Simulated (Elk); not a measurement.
Polar Kerr spectrum of Co (P-3m1)

```
CELL_PARAMETERS angstrom
2.48736 0.00000 0.00000
-1.24368 2.15412 0.00000
0.00000 0.00000 4.06329
ATOMIC_POSITIONS crystal
Co 0.66667 0.33333 0.25986
Co 0.33333 0.66667 0.74014
```

The geometry is a structure from the Materials Project, held fixed and not relaxed.

Functional, mesh and filling: PBE, 13×13×7 k mesh, Fermi–Dirac smearing of 0.08 eV. Elk is version 11.2.3 with local patches, all-electron APW+lo. Site moments are integrated in spheres about the atoms. Seed fields start moments on Co1↑, Co2↑.

Spin–orbit coupling is on, with moments along z. The ground state is converged again, to looser thresholds, on a 20×20×11 mesh, where the moments are read and the optical conductivity of independent particles is summed with a Lorentzian width of 0.5 eV and a Drude term of the same width. θ + iε = −σxy/(σxx √(1 + 4πiσxx/ω)) for light along z, polarised along x, and the spin magnetisation along +z, which has the majority spins' angular momentum along −z.

Site moments (μB): Co1 1.68, Co2 1.68. Cell moment 3.22 μB. Orbital moments in the spheres (μB, signed like the spin moments): Co1 +0.072, Co2 +0.072.

Question: Where is the Kerr rotation largest under 7 eV, and what does the spectrum look like?

Answer: -0.30° at 5.0 eV.
| ħω (eV) | rotation θ (°) | ellipticity ε (°) | Re σxx (10¹⁵ s⁻¹) | ω Im σxy (10³⁰ s⁻²) |
| --- | --- | --- | --- | --- |
| 0.50 | -0.050 | +0.099 | 8.20 | +0.039 |
| 0.80 | -0.129 | +0.138 | 7.12 | +0.111 |
| 1.10 | -0.204 | +0.103 | 7.27 | +0.236 |
| 1.40 | -0.227 | +0.051 | 7.57 | +0.377 |
| 1.70 | -0.224 | +0.013 | 7.63 | +0.478 |
| 2.00 | -0.210 | -0.007 | 7.32 | +0.513 |
| 2.29 | -0.202 | -0.012 | 6.62 | +0.493 |
| 2.59 | -0.204 | -0.015 | 5.91 | +0.467 |
| 2.89 | -0.208 | -0.017 | 5.39 | +0.449 |
| 3.19 | -0.221 | -0.024 | 5.01 | +0.456 |
| 3.49 | -0.229 | -0.039 | 4.62 | +0.441 |
| 3.79 | -0.237 | -0.049 | 4.18 | +0.414 |
| 4.09 | -0.256 | -0.063 | 3.77 | +0.397 |
| 4.39 | -0.275 | -0.096 | 3.44 | +0.371 |
| 4.69 | -0.286 | -0.136 | 3.26 | +0.350 |
| 4.99 | -0.296 | -0.197 | 3.25 | +0.358 |
| 5.29 | -0.270 | -0.286 | 3.32 | +0.336 |
| 5.59 | -0.182 | -0.372 | 3.39 | +0.235 |
| 5.89 | -0.030 | -0.387 | 3.55 | +0.050 |
| 6.19 | +0.085 | -0.296 | 3.75 | -0.144 |
| 6.49 | +0.108 | -0.188 | 3.72 | -0.233 |
| 6.78 | +0.086 | -0.123 | 3.39 | -0.201 |

Elk makes no search for lower states. An unnamed-code run of the same cell ends with similar spin moments, but no second code checked the orbital moments or the optical spectrum, which moves with the basis, the empty states and the mesh. The magnetic state is the one that this cell and start allow. It needn't be the compound's measured order, which may need a larger cell or be absent.

Run time: the Elk run behind this (2 atoms in its input) needed 9.1 min on 2 threads of Arm Neoverse V2. The command was `OMP_NUM_THREADS=2 elk`. The host was shared, so the time is rough.
